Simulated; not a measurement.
## InAs: equation of state with rPW86-PBE+rVV10

InAs:

```
In As
1.0
     4.31140    0.00000    0.00000
    -2.15570    3.73378    0.00000
     0.00000    0.00000    7.08879
In As
2 2
Cartesian
  0.0000 2.4892 0.0042
  2.1557 1.2446 3.5486
  0.0000 2.4892 2.6577
  2.1557 1.2446 6.2021
```

Measurements of this composition are mostly on another form, of space group No. 216.

- Program: an electronic-structure code
- Task: equation of state
- Functional: rPW86-PBE
- Dispersion: rVV10
- Potentials or basis: built-in PAW
- Cutoff: 420 eV
- Density cutoff: 2100 eV
- k mesh: 7 × 7 × 4
- Occupations: fermi-dirac, width 0.05 eV
- Spin: no spin polarisation

```yaml
Equilibrium_volume: 30.04 Å³/atom
Bulk_modulus_at_fixed_shape_and_positions: 48 GPa
Pressure_derivative_of_the_bulk_modulus: 4.7
```

Energy against volume, from the lowest point:
```tsv
volume (Å³/atom)	energy (meV/atom)
26.817	63.51
27.387	41.23
27.958	24.32
28.529	12.21
29.099	4.42
29.670	0.48
30.240	0.00
```

All runs of the series together: 24 s on 2 threads of INTEL(R) XEON(R) PLATINUM 8581C CPU @ 2.10GHz (Emerald Rapids), on a shared host.

Caveat: the potentials were made for another functional, which shifts forces and pressure; the cell was scaled at fixed shape and fractional positions, which overstates the stiffness of a crystal with free parameters, most of all of layers and chains.
